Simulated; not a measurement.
SiO2:

```xyz
9
Lattice="3.9756 2.2953 2.6165 -3.9756 2.2953 2.6165 0.0000 -4.5906 2.6165" Properties=species:S:1:pos:R:3 pbc="T T T"
Si   -0.8574   -1.4851    3.9248
Si   -0.8574    1.4851    3.9248
Si    1.7148    0.0000    3.9248
O    -1.3237    2.2953    2.6165
O     2.6496   -0.0013    2.6165
O    -1.3259   -2.2940    2.6165
O     0.7574    1.3118    3.9248
O     0.7574   -1.3118    3.9248
O    -1.5148    0.0000    3.9248
```

The cell comes from a database or a generator and needn't be the stable form of this composition.

Base run:

```yaml
Program: an electronic-structure code
Functional: LDA
Potentials_or_basis: built-in PAW
Cutoff: "420 eV (not typed: the program's choice for these potentials)"
k_mesh: 5 × 5 × 5
Occupations: fermi-dirac, width 0.05 eV
Spin: no spin polarisation
```

Its results: band gap on the k mesh 5.54 eV, indirect (least direct gap 5.56 eV); pressure -1.5 GPa; largest force 0.145 eV/Å.

Problem. The run is repeated on the same cell with these changes: functional from LDA to PBE; cutoff from 420 eV (not typed: the program's choice for these potentials) to 250 eV. What comes out?

Solution. Band gap on the k mesh 5.59 eV, indirect (least direct gap 5.60 eV); pressure 6.3 GPa; largest force 0.770 eV/Å.

PBE binds less tightly than LDA, so the same cell stands under more pressure.

Caveats: the PAW data sets come from PBE, with cores solved anew for the run's functional, which leaves a small shift of forces and pressure (some runs); odd divisions of the mesh miss points on the zone boundary, where band edges often lie, so the gap on the mesh can be too wide (some runs); the pressure holds a Pulay correction of +57.9 GPa for the finite cutoff (some runs); the cutoff lies under the one recommended for these potentials (some runs).

Wall times with 9 atoms in the input: PBE single point, 0.86 s; LDA band structure, 11 s. They ran on 4 threads of Intel Xeon Platinum 8375C (Ice Lake). Launch command: `dft run input.yaml --threads 4 --pin off --max-ram 11264MiB --backend cpu --events-out ev --progress --plain --runs-dir out`. Each time covers all that its run computed. The hosts were shared, so the times are rough. The program was a development build.
